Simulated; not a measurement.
A run of the program:

Contents of input.yaml:

```yaml
crystal:
  lattice:
    - [6.50374274, -1.9294121456, 0.0]
    - [6.50374274, 1.9294121456, 0.0]
    - [-0.0588419204, 0.0, 4.0181868313]
  atoms:
    - { symbol: Nb, position: [0.14652102, 0.14652102, 0.06806072] }
    - { symbol: Nb, position: [0.85347898, 0.85347898, 0.93193928] }
    - { symbol: O, position: [0.31489838, 0.31489838, 0.99456797] }
    - { symbol: O, position: [0.68510162, 0.68510162, 0.00543203] }
    - { symbol: O, position: [0.0, 0.0, 0.0] }
    - { symbol: O, position: [0.149038, 0.149038, 0.51562655] }
    - { symbol: O, position: [0.850962, 0.850962, 0.48437345] }
hamiltonian:
  xc: pbe
  pseudopotentials: { kind: paw }
  dispersion: d4
kpoints:
  mp_grid: { grid: [7, 7, 7] }
scf:
  occupations: { method: fermi_dirac, width: 0.05 }
output:
  forces: true
  stress: true
  eigenvalues: true
relax:
  f_tol: 0.01
  max_steps: 40
  cell: { stress_tol: 0.05 }
```

Potentials or basis: built-in PAW.

The run is started by

```console
$ dft run input.yaml --threads 4 --pin off --max-ram 11264MiB --backend cpu --events-out ev --progress --plain --runs-dir out
```

Hardware: 4 threads of Arm Neoverse V1, on a shared host.

Q: Estimate the wall time of this run.

A: It took 52 s on 4 threads of Arm Neoverse V1, on a shared host, peak memory 0.61 GiB. Counts: scf iterations 59, plane waves 1955, k points 100, bands 35, ion steps 9.
